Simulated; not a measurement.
**La vacancy in NaLaS2**

Computed with a plane-wave PAW code (scalar-relativistic, PAW set soft_2): PBEsol, collinear spin, 420 eV cutoff, k-mesh 2×2×2 shifted by half a step.

The relaxed host crystal (Kohn–Sham gap 2.29 eV over the whole zone):

```
CELL_PARAMETERS angstrom
-2.86619 2.86619 6.03780
2.86619 -2.86619 6.03780
2.86619 2.86619 -6.03780
ATOMIC_POSITIONS crystal
La 0.25000 0.75000 0.50000
La 0.50000 0.50000 0.00000
Na 0.00000 0.00000 0.00000
Na 0.75000 0.25000 0.50000
S 0.48595 0.98595 0.50000
S 0.01405 0.51405 0.50000
S 0.73595 0.73595 0.00000
S 0.26405 0.26405 0.00000
```

Supercell of 32 atoms, rows of the matrix [[-1,1,0],[-1,-1,-2],[-1,-1,0]] times the cell vectors; La vacancy at (0.250, 0.750, 0.500) in fractions of the cell above. Atoms are relaxed at the host's cell, from a start shaken by 0.03 Å near the defect; charged cells sit in a uniform background. The cell loses 1 of its 8 La, so this is a heavily defective crystal.

The defect was relaxed in the charges 0, -2, -3. Distances from the empty La site (Å), by shell of the perfect crystal:

| shell | perfect crystal | state A | state B | state C |
| --- | --- | --- | --- | --- |
| 6 S | 2.86 (2.85 to 2.87) | 2.92 (2.81 to 2.97) | 3.02 (2.94 to 3.19) | 3.00 (2.95 to 3.11) |

| state | moment of the cell (μB) | gap of the cell on the mesh (eV) | carriers |
| --- | --- | --- | --- |
| A | 1.00 | 0.08 | in a band of the host or near its edge |
| B | 0.00 | 2.38 | none in the bands |
| C | 1.00 | 0.13 | none in the bands |

On this mesh the host's own supercell has a gap of 2.76 eV.

**Question.** Which state has which charge?

**Answer.** A has charge 0; B has charge -3; C has charge -2.

At charge 0 a carrier lies in a band of the host or at its edge (levels aligned by the semicore states), so it isn't shown to be bound to the defect (semilocal functionals spread carriers too far and can miss a bound one), and no level is taken from that state.

No formation energy is given, since the neutral cell holds a carrier in a band.

Caveats: at charge 0: net starting moment not kept; at charge -3: net starting moment lost; semilocal functionals make gaps too small, which shifts levels too; small supercell, so energies and levels can be off by tenths of an eV; one random start near the defect, so other minima are possible.

Removing La³⁺ leaves the surrounding sulfur short of three electrons, so charge -3 restores the closed shell, with no moment and a gap of 2.38 eV. That this is below the 2.76 eV of the host on the same mesh suggests filled S 3p states raised above the valence edge by the loss of the cation's attraction. At charge -2 one hole remains, giving the moment of 1.00 μB. The gap of 0.13 eV then probably separates filled from empty sulfur-derived states and is no measure of the host's band gap.

The mean distance to the six S grows from 2.92 Å in the neutral cell to 3.00 and 3.02 Å as the holes are filled. Without the central cation, the sulfide ions repel one another and are drawn towards their remaining cations; holes in the S 3p shell weaken that repulsion. Most of the outward shift is already present at charge -2, so the last electron changes the mean distance little. Charge -1 was not relaxed, which leaves open how a second hole would be accommodated.

Run times: 7 of the runs behind this needed 2.7 s to 5.1 min of wall time each (median 95 s), on 8 threads of Arm Neoverse V1. Among them: PBEsol single point (32 atoms), 2.7 s; PBEsol cell relaxation (8 atoms), 13 s; PBEsol phonon run, 95 s; PBEsol relaxation (3 runs, 31 atoms), 2.8 to 5.1 min each. Launch command: `dft run input.yaml --threads 8 --pin off --max-ram 14336MiB --backend cpu --events-out ev --progress --plain --runs-dir out`. This isn't a like-for-like benchmark. The machines were shared, and the program was a development build.
